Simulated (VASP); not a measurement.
The system is HfRu.

```xyz
2
Lattice="3.2330 0.0000 0.0000 0.0000 3.2330 0.0000 0.0000 0.0000 3.2330" Properties=species:S:1:pos:R:3 pbc="T T T"
Hf    0.0000    0.0000    0.0000
Ru    1.6165    1.6165    1.6165
```

- Program: VASP 6.6.1
- Task: relaxation of cell and atoms
- Functional: PBEsol
- Potentials or basis: VASP PAW PBE potentials, release 64 (Hf_pv, Ru_pv)
- Cutoff: 600 eV
- k mesh: 14 × 14 × 14
- Occupations: gaussian, width 0.1 eV
- Spin: no spin polarisation

At the start: pressure -5.6 GPa; volume 16.90 Å³/atom.

**Question.** Where does the relaxation end?

**Answer.** Over 4 steps the energy falls by 8.4 meV/atom and the volume is 16.43 Å³/atom (-2.7 %); space group Pm-3m (No. 221, to 0.05 Å).

Step by step:
| step | energy change (eV) | largest force (eV/Å) | pressure (GPa) | volume (Å³) |
| --- | --- | --- | --- | --- |
| 1 | 0.0000 | 0.0000 | -5.62 | 33.79 |
| 2 | 0.0640 | 0.0000 | 14.43 | 30.97 |
| 3 | -0.0167 | 0.0000 | -0.10 | 32.88 |
| 4 | -0.0167 | 0.0000 | 0.00 | 32.86 |

Final structure:
```xyz
2
Lattice="3.2031 0.0000 0.0000 0.0000 3.2031 0.0000 0.0000 0.0000 3.2031" Properties=species:S:1:pos:R:3 pbc="T T T"
Hf    0.0000    0.0000    0.0000
Ru    1.6016    1.6016    1.6016
```

Caveat: the PAW data sets were made with another functional, which shifts forces and pressure a little.

Run time: the PBEsol cell relaxation behind this (2 atoms in its input) needed 80 s (wall time) on one MPI rank of Intel Xeon 6975P-C (Granite Rapids). Launch command: `mpirun -np 1 vasp_std > vasp.out`. The host was shared with other jobs.
